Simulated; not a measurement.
Runs of the program on TaNi3. It takes space group I4/mmm (No. 139, tetragonal). The conventional cell has a = 3.627 Å, b = 3.627 Å, c = 7.455 Å, α = 90.00°, β = 90.00°, γ = 90.00°. Around Ta (site symmetry 4/mmm) lie 12 Ni at 2.56 to 2.60 Å. Around Ni (site symmetry 4/mmm) lie 4 Ta at 2.56 Å and 8 Ni at 2.60 Å. Ni (site symmetry -4m2) has 8 Ni at 2.56 to 2.60 Å and 4 Ta at 2.60 Å as nearest neighbours.

| task | level | potentials or basis | cutoff (eV) | basis error allowed | pressure (GPa) | moment (μB) |
| --- | --- | --- | --- | --- | --- | --- |
| band structure | PBEsol | all-electron LAPW, scalar-relativistic | 293 | 0.002 eV/atom | -6.7 | 0.00 |
| band structure | LDA | all-electron LAPW, scalar-relativistic | 293 | 0.002 eV/atom | (a) | 0.00 |
| single point | PBEsol | all-electron LAPW, scalar-relativistic | 317 | 0.001 eV/atom | -6.7 | 0.00 |
| band structure | PBEsol | all-electron PAW datasets made for the crystal | 420 | - | -6.7 | 0.00 |
| band structure | PBEsol | all-electron LAPW, non-relativistic | 290 | 0.002 eV/atom | 1.1 | 0.00 |
| band structure | PBEsol | all-electron LAPW, inner shells corrected to Dirac's equation | 293 | 0.002 eV/atom | -6.7 | 0.00 |

Alike in all rows: spin collinear, ferromagnetic start; cell as given; k mesh 10 × 10 × 10; smearing fermi-dirac 0.05 eV.

Estimate the missing entries.

(a) -13.6.

Caveats: relativity is left out, which matters for the heavier elements (some runs).

Not every run made on this cell is shown here.

Wall times with 4 atoms in the input: PBEsol single point, 84 s; LDA band structure, 87 s; PBEsol band structure (4 runs), 87 s to 3.9 min each. They ran on 4 threads of various Arm Neoverse and Intel Xeon processors. Launch command: `dft run input.yaml --threads 4 --pin off --max-ram 12288MiB --backend cpu --events-out ev --progress --plain --runs-dir out`. This isn't a like-for-like benchmark. The hosts were shared, and the program was a development build.
